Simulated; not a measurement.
**²³Na nuclear quadrupole resonance in NaTaGeO₅**

Cell: a computed structure from the Materials Project (it need not be an observed phase), atoms as given.

Space group C2/c (No. 15); a = 7.0180, b = 8.9912, c = 7.5178 Å, β = 115.36°.

```csv
site,Wyckoff,site symmetry,x,y,z
Na,4e,2,0.5000,0.1759,0.2500
Ta,4a,-1,0.0000,0.0000,0.5000
Ge,4e,2,0.5000,0.1801,0.7500
O7,4e,2,0.5000,0.5634,0.7500
O9,8f,1,0.4108,0.7082,0.3936
O13,8f,1,0.3026,0.0572,0.5950
```

One atom of each set is listed; the run and its k-mesh use a cell of 16 atoms with edges of 5.70, 5.70, 7.52 Å.

All values are calculated (DFT, r2SCAN, plane waves and PAW, scalar-relativistic, 500 eV cutoff, Γ-centred 5×5×4 k-points, Fermi–Dirac smearing 0.02 eV), not measured.

²³Na: I = 3/2, Q = 104.0 mb (year-2017 value). Static lattice, zero field.

(1) At which frequencies do the ²³Na NQR lines lie?

Answers

(1) For I = 3/2 there is one line, ν = (|C_Q|/2)(1 + η²/3)^½.

| site | atoms | V_zz (10²¹ V/m²) | C_Q (MHz) | η | line frequencies (MHz) |
| --- | --- | --- | --- | --- | --- |
| Na | 2 | 1.13 | 2.85 | 0.82 | 1.58 |

At this cell the r2SCAN pressure is -6 GPa, so with r2SCAN the cell would shrink if it were relaxed. The entry's cell may itself be off. The largest force is 0.3 eV/Å, so the atoms aren't at the calculated equilibrium and relaxing them would move these values.

The run behind this (16 atoms in its input) needed 54 s (wall time) on one thread of Intel Xeon 6975P-C (Granite Rapids), with a peak memory of 1.3 GiB. The command was `dft run input.yaml --threads 1 --pin off --max-ram 3072MiB --backend cpu --events-out ev --progress --plain --runs-dir out`. The host was shared with other jobs. The program was a development build.
